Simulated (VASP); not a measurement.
# CuO (Tenorite) (Cc) in VASP: further runs

One crystal, CuO (Tenorite), is run at these levels: PBE; tasks: band structure.

All numbers are computed with VASP 6.6.1; they aren't measurements. Logs are shortened: lines on timing, memory, paths and dates and some standing lists are left out, and cuts for length are marked.

### Step 1. Starting point

It takes space group Cc (No. 9, monoclinic). The conventional cell has a = 4.689 Å, b = 3.427 Å, c = 5.132 Å, α = 90.00°, β = 99.65°, γ = 90.00°. Cu (site symmetry 1) is surrounded by 4 O at 1.91 to 2.02 Å. O (site symmetry 1) is surrounded by 4 Cu at 1.91 to 2.02 Å.

### Step 2. Band structure, PBE

The input, POSCAR:

```
CuO
1.0
    2.3446500000     -1.7134000000      0.0000000000
    2.3446500000      1.7134000000      0.0000000000
   -0.8605543552      0.0000000000      5.0594363927
Cu O
2 2
Direct
    0.4968000000      0.0032000000      0.5000000000
    0.0032000000      0.4968000000      0.0000000000
    0.4056000000      0.5714000000      0.7537000000
    0.5714000000      0.4056000000      0.2537000000
```

The input, INCAR.step1:

```
ALGO = Normal ; EDIFF = 1E-6
ENCUT = 500 ; GGA = PE
ISIF = 2 ; ISMEAR = -1
LASPH = True ; LCHARG = True
LMAXMIX = 4 ; LREAL = False
LWAVE = False ; NBANDS = 25
NELM = 60 ; PREC = Accurate
SIGMA = 0.05
```

The input, KPOINTS.step1:

```
k-points
0
Gamma
  10 10 5
```

The input, INCAR.step2:

```
ALGO = Normal ; EDIFF = 1E-6
ENCUT = 500 ; GGA = PE
ICHARG = 11 ; ISIF = 2
ISMEAR = 0 ; LASPH = True
LCHARG = False ; LMAXMIX = 4
LREAL = False ; LWAVE = False
NBANDS = 25 ; NELM = 60
PREC = Accurate ; SIGMA = 0.05
```

The input, KPOINTS.step2:

```
path GYFLI,I1ZF1,YX1,XGN,MG
15
line-mode
reciprocal
 0.0000000000  0.0000000000  0.0000000000  G
-0.5000000000 -0.5000000000  0.0000000000  Y

-0.5000000000 -0.5000000000  0.0000000000  Y
-0.5249462874 -0.5249462874  0.3256415493  F

-0.5249462874 -0.5249462874  0.3256415493  F
-0.5000000000 -0.5000000000  0.5000000000  L

-0.5000000000 -0.5000000000  0.5000000000  L
-0.6336780905 -0.3663219095  0.5000000000  I

-0.3663219095  0.3663219095  0.5000000000  I1
 0.0000000000  0.0000000000  0.5000000000  Z

 0.0000000000  0.0000000000  0.5000000000  Z
-0.4750537126 -0.4750537126  0.6743584507  F1

-0.5000000000 -0.5000000000  0.0000000000  Y
-0.6126314136 -0.3873685864  0.0000000000  X1

-0.3873685864  0.3873685864  0.0000000000  X
 0.0000000000  0.0000000000  0.0000000000  G

 0.0000000000  0.0000000000  0.0000000000  G
-0.5000000000  0.0000000000  0.0000000000  N

-0.5000000000  0.0000000000  0.5000000000  M
 0.0000000000  0.0000000000  0.0000000000  G
```

Potentials or basis: VASP PAW PBE potentials, release 64 (Cu, O).

Run with:

```
$ cat potpaw_PBE.64/Cu/POTCAR potpaw_PBE.64/O/POTCAR > POTCAR
$ cp INCAR.step1 INCAR
$ cp KPOINTS.step1 KPOINTS
$ mpirun -np 1 vasp_std > vasp.out
$ cp INCAR.step2 INCAR
$ cp KPOINTS.step2 KPOINTS
$ mpirun -np 1 vasp_std > vasp.out
```

OUTCAR:

```text
EDIFF = 1E-6
   ENCUT = 500
   GGA = PE
   ICHARG = 11
   ISIF = 2
   ISMEAR = 0
   LASPH = True
   LREAL = False
   NELM = 60
   PREC = Accurate

 ion  position               nearest neighbor table
   1  0.497  0.003  0.500-   4 1.91   3 1.93   4 1.98   3 2.02
   2  0.003  0.497  0.000-   3 1.91   4 1.93   3 1.98   4 2.02
   3  0.406  0.571  0.754-   2 1.91   1 1.93   2 1.98   1 2.02
   4  0.571  0.406  0.254-   1 1.91   2 1.93   1 1.98   2 2.02

  LATTYP: Found a base centered monoclinic cell.
 ALAT       =     4.6893000000
 B/A-ratio  =     0.7307700510
 C/A-ratio  =     1.0944277397
 COS(beta)  =    -0.1676807457

  Lattice vectors:

 A1 = (   2.3446500000,  -1.7134000000,   0.0000000000)
 A2 = (   2.3446500000,   1.7134000000,   0.0000000000)
 A3 = (  -0.8605543552,   0.0000000000,   5.0594363927)

Analysis of symmetry for initial positions (statically):
=====================================================================
 Subroutine PRICEL returns:
 Original cell was already a primitive cell.

 Routine SETGRP: Setting up the symmetry group for a
 base centered monoclinic supercell.

 Subroutine GETGRP returns: Found  2 space group operations
 (whereof  1 operations were pure point group operations)
 out of a pool of  4 trial point group operations.

The static configuration has the point symmetry C_1 .
 The point group associated with its full space group is C_1h.

Analysis of symmetry for dynamics (positions and initial velocities):
=====================================================================
 Subroutine PRICEL returns:
 Original cell was already a primitive cell.

 Routine SETGRP: Setting up the symmetry group for a
 base centered monoclinic supercell.

 Subroutine GETGRP returns: Found  2 space group operations
 (whereof  1 operations were pure point group operations)
 out of a pool of  4 trial point group operations.

The dynamic configuration has the point symmetry C_1 .
 The point group associated with its full space group is C_1h.

 Subroutine INISYM returns: Found  2 space group operations
 (whereof  1 operations are pure point group operations),
 and found     1 'primitive' translations

----------------------------------------------------------------------------------------

                                     Primitive cell

  volume of cell :      40.6508

  direct lattice vectors                    reciprocal lattice vectors
     2.344650000 -1.713400000  0.000000000     0.213251445 -0.291817439  0.036271720
     2.344650000  1.713400000  0.000000000     0.213251445  0.291817439  0.036271720
    -0.860554355  0.000000000  5.059436393     0.000000000  0.000000000  0.197650474

  length of vectors
     2.903984019  2.903984019  5.132100000     0.363248171  0.363248171  0.197650474

  position of ions in fractional coordinates (direct lattice)
     0.496800000  0.003200000  0.500000000
     0.003200000  0.496800000  0.000000000
     0.405600000  0.571400000  0.753700000
     0.571400000  0.405600000  0.253700000

  ion indices of the primitive-cell ions
   primitive index   ion index
                 1           1
                 2           2
                 3           3
                 4           4

----------------------------------------------------------------------------------------

 KPOINTS: path GYFLI,I1ZF1,YX1,XGN,MG

Interpolating k-points between supplied coordinates.

 Line segments in fractional coordinates (reciprocal lattice):
    0.000000  0.000000  0.000000  ... -0.500000 -0.500000  0.000000
   -0.500000 -0.500000  0.000000  ... -0.524946 -0.524946  0.325642
   -0.524946 -0.524946  0.325642  ... -0.500000 -0.500000  0.500000
   -0.500000 -0.500000  0.500000  ... -0.633678 -0.366322  0.500000
   -0.366322  0.366322  0.500000  ...  0.000000  0.000000  0.500000
    0.000000  0.000000  0.500000  ... -0.475054 -0.475054  0.674358
   -0.500000 -0.500000  0.000000  ... -0.612631 -0.387369  0.000000
   -0.387369  0.387369  0.000000  ...  0.000000  0.000000  0.000000
    0.000000  0.000000  0.000000  ... -0.500000  0.000000  0.000000
   -0.500000  0.000000  0.500000  ...  0.000000  0.000000  0.000000

 Generated    15 points on each line segment, for a total of    150 k-points:

 Following reciprocal coordinates:
            Coordinates               Weight
  0.000000  0.000000  0.000000      0.006667
 -0.035714 -0.035714  0.000000      0.006667
 -0.071429 -0.071429  0.000000      0.006667
 -0.107143 -0.107143  0.000000      0.006667
 -0.142857 -0.142857  0.000000      0.006667
 -0.178571 -0.178571  0.000000      0.006667
[... 16 lines left out ...]
 -0.512473 -0.512473  0.162821      0.006667
 -0.514255 -0.514255  0.186081      0.006667
 [... further k-points ...]
   k-points           NKPTS =    150   k-points in BZ     NKDIM =    150   number of bands    NBANDS=     25
   number of dos      NEDOS =    301   number of ions     NIONS =      4
   total plane-waves  NPLWV =  23040
   dimension x,y,z NGX =    24 NGY =   24 NGZ =   40
   dimension x,y,z NGXF=    48 NGYF=   48 NGZF=   80
   ions per type =               2   2
   NGX,Y,Z   is equivalent  to a cutoff of  13.74, 13.74, 12.96 a.u.
   NGXF,Y,Z  is equivalent  to a cutoff of  27.48, 27.48, 25.91 a.u.
 SYSTEM =  unknown system
   PREC   = accura    normal or accurate (medium, high low for compatibility)
   ISTART =      0    job   : 0-new  1-cont  2-samecut
   ICHARG =     11    charge: 1-file 2-atom 10-const
   ISPIN  =      1    spin polarized calculation?
   LNONCOLLINEAR =      F non collinear calculations
   LSORBIT =      F    spin-orbit coupling
   LASPH  =      T    aspherical Exc in radial PAW
   ENCUT  =  500.0 eV  36.75 Ry    6.06 a.u.   5.29  5.29  9.36*2*pi/ulx,y,z
   NELM   =     60;   NELMIN=  2; NELMDL=  0     # of ELM steps
   EDIFF  = 0.1E-05   stopping-criterion for ELM
   LREAL  =      F    real-space projection
   EDIFFG = 0.1E-04   stopping-criterion for IOM
   NSW    =      0    number of steps for IOM
   IBRION =     -1    ionic relax: 0-MD 1-quasi-New 2-CG
   NFREE  =      0    steps in history (QN), initial steepest desc. (CG)
   ISIF   =      2    stress and relaxation
   ISYM   =      2    0-nonsym 1-usesym 2-fastsym
   POTIM  = 0.5000    time-step for ionic-motion
   TEBEG  =    0.0;   TEEND  =   0.0 temperature during run
   PSTRESS=    0.0 pullay stress
   NELECT =      34.0000    total number of electrons
   NUPDOWN=      -1.0000    fix difference up-down
   EMIN   =  10.00;   EMAX   =-10.00  energy-range for DOS
   EFERMI =   0.00;   METHOD = LEGACY
   ISMEAR =     0;   SIGMA  =   0.05  broadening in eV -4-tet -1-fermi 0-gaus
   EFERMI_NEDOS =   21; number of points for ismear=-14 and -15
   IALGO  =     38    algorithm
   IMIX   =      4    mixing-type and parameters
     AMIX     =   0.40;   BMIX     =  1.00
     AMIX_MAG =   1.60;   BMIX_MAG =  1.00
  volume/ion in A,a.u.               =      10.16        68.58
  Fermi-wavevector in a.u.,A,eV,Ry     =   1.542451  2.914811 32.370388  2.379156
  Thomas-Fermi vector in A             =   2.648254
   LORBIT       =      0    0 simple, 1 ext, 2 COOP (PROOUT), +10 PAW based schemes
   GGA     = PE    functional components
   LHFCALC =     F    Hartree Fock is set to
   AEXX    =    0.0000 exact exchange contribution
   IVDW    =     0    specifies the selected vdW correction
   LEPSILON=     F    determine dielectric tensor
   LRPA    =     F    only Hartree local field effects (RPA)
 non-spin polarized calculation
 Gauss-broadening in eV      SIGMA  =   0.05
  energy-cutoff  :      500.00
  volume of cell :       40.65
 maximum number of plane-waves:      1049
 NGX is ok and might be reduce to    24

 number of electron      33.9999999 magnetization

 Free energy of the ion-electron system (eV)
  ---------------------------------------------------
  ext. energy  EPLUGINS =         0.00000000
  ---------------------------------------------------
  free energy    TOTEN  =       -19.14297336 eV

  energy without entropy =      -19.13992206  energy(sigma->0) =      -19.14144771

 E-fermi :   5.5938     XC(G=0): -11.8989

 val. band max:        5.5912789473   @ k =  -0.2500   0.0000   0.0000
 cond. band min:       5.5948372051   @ k =  -0.2857   0.0000   0.0000
 fundamental gap:      0.0035582578
 Fermi energy:         5.5938056866

 k-point     1 :       0.0000    0.0000    0.0000
  band No.  band energies     occupation
      1     -14.2256      2.00000
      2     -12.9118      2.00000
      3      -2.4367      2.00000
      4       0.1489      2.00000
      5       0.5077      2.00000
      6       2.2989      2.00000
[... 17 lines left out ...]
     24      22.0632      0.00000
     25      22.4509      0.00000

 k-point     2 :      -0.0357   -0.0357    0.0000
  band No.  band energies     occupation
      1     -14.2118      2.00000
      2     -12.9081      2.00000
      3      -2.4133      2.00000
      4       0.1501      2.00000
      5       0.5047      2.00000
      6       2.1875      2.00000
[... 17 lines left out ...]
     24      21.8192      0.00000
     25      22.6375      0.00000

 k-point     3 :      -0.0714   -0.0714    0.0000
  band No.  band energies     occupation
      1     -14.1706      2.00000
      2     -12.8972      2.00000
      3      -2.3438      2.00000
      4       0.1541      2.00000
      5       0.4952      2.00000
      6       1.9503      2.00000
[... 552 lines left out ...]
 k-point    23 :      -0.5125   -0.5125    0.1628
  band No.  band energies     occupation
      1     -12.9390      2.00000
      2     -12.6313      2.00000
      3      -1.6019      2.00000
      4      -0.4554      2.00000
      5      -0.1147      2.00000
      6       0.2175      2.00000
[... 17 lines left out ...]
     24      18.2932      0.00000
     25      19.9865      0.00000

 k-point    24 :      -0.5143   -0.5143    0.1861
  band No.  band energies     occupation
      1     -12.9322      2.00000
      2     -12.6396      2.00000
      3      -1.5699      2.00000
      4      -0.4698      2.00000
      5      -0.0930      2.00000
      6       0.2078      2.00000
[... 17 lines left out ...]
     24      18.3240      0.00000
     25      20.0481      0.00000

 [... further k-points ...]

------------------------ aborting loop because EDIFF is reached ----------------------------------------

  FORCE on cell =-STRESS in cart. coord.  units (eV):
  Direction    XX          YY          ZZ          XY          YZ          ZX
  --------------------------------------------------------------------------------------
  -------------------------------------------------------------------------------------
  Total        7.9673366      6.5118781      4.4285532      0.0000000      0.0000000      0.5517915
  in kB      314.0182040    256.6539310    174.5434379      0.0000000      0.0000000     21.7478668
  external PRESSURE =     248.4051910 kB  Pullay stress =       0.0000000 kB

 VOLUME and BASIS-vectors are now :
 -----------------------------------------------------------------------------
  energy-cutoff  :      500.00
  volume of cell :       40.65
      direct lattice vectors                 reciprocal lattice vectors
     2.344650000 -1.713400000  0.000000000     0.213251445 -0.291817439  0.036271720
     2.344650000  1.713400000  0.000000000     0.213251445  0.291817439  0.036271720
    -0.860554355  0.000000000  5.059436393     0.000000000  0.000000000  0.197650474

 POSITION                                       TOTAL-FORCE (eV/Angst)
 -----------------------------------------------------------------------------------
      0.74205     -0.84573      2.52972        -0.690634     -0.305113      0.202908
      1.17233      0.84573      0.00000        -0.690634      0.305113      0.202908
      1.64212      0.28408      3.81330         0.690634     -0.551901     -0.202908
      2.07240     -0.28408      1.28358         0.690634      0.551901     -0.202908
 -----------------------------------------------------------------------------------
    total drift:                                0.007435      0.000000      0.007977

  FREE ENERGIE OF THE ION-ELECTRON SYSTEM (eV)
  ---------------------------------------------------
  free  energy   TOTEN  =       -19.1429733634 eV

  energy  without entropy=      -19.1399220628  energy(sigma->0) =      -19.14144771
```

Wall time 75 s (1 thread of Intel Xeon 6975P-C (Granite Rapids), shared host); peak memory 0.24 GiB.

Results:

```yaml
Band_gap_along_the_path: none (metal or under the smearing width)
```

Levels at the corners of the path, in eV from the Fermi level:
```
point  band 14  band 15  band 16  band 17  band 18  band 19  band 20  band 21
    Γ    -2.22    -2.13    -1.65     0.22     0.92     1.71     6.06     8.16
    Y    -2.12    -1.67    -1.22    -0.65     1.07     3.39     7.06     8.57
    Y    -2.12    -1.67    -1.22    -0.65     1.07     3.39     7.06     8.57
    F    -1.84    -1.34    -1.33    -0.66     0.19     4.28     6.17     8.72
    F    -1.84    -1.34    -1.33    -0.66     0.19     4.28     6.17     8.72
    L    -1.65    -1.30    -1.30    -0.41    -0.41     5.24     5.24     9.02
    L    -1.65    -1.30    -1.30    -0.41    -0.41     5.24     5.24     9.02
    I    -1.80    -1.49    -1.49    -0.29    -0.29     5.88     5.88     9.10
   I1    -1.80    -1.49    -1.49    -0.29    -0.29     5.88     5.88     9.10
    Z    -2.23    -1.47    -1.47     0.25     0.25     3.93     3.93    11.70
    Z    -2.23    -1.47    -1.47     0.25     0.25     3.93     3.93    11.70
   F1    -1.84    -1.34    -1.33    -0.66     0.19     4.28     6.17     8.72
    Y    -2.12    -1.67    -1.22    -0.65     1.07     3.39     7.06     8.57
   X1    -2.00    -1.40    -1.34    -1.28     0.89     4.90     7.22     7.71
    X    -2.00    -1.40    -1.34    -1.28     0.89     4.90     7.22     7.71
    Γ    -2.22    -2.13    -1.65     0.22     0.92     1.71     6.06     8.16
    Γ    -2.22    -2.13    -1.65     0.22     0.92     1.71     6.06     8.16
    N    -1.60    -1.49    -1.40    -0.03     0.29     4.91     6.32     6.95
    M    -2.15    -1.73    -1.60    -0.09     0.74     5.15     6.53     8.11
    Γ    -2.22    -2.13    -1.65     0.22     0.92     1.71     6.06     8.16
```

Caveat: the log is that of the step along the path at fixed density, whose energy, stress, charges and moments have no meaning; the run has no spin polarisation; semilocal functionals often make such compounds metallic where correlation or magnetic order opens a gap, which also shifts bond lengths.

(Continued in part 2 of 3.)
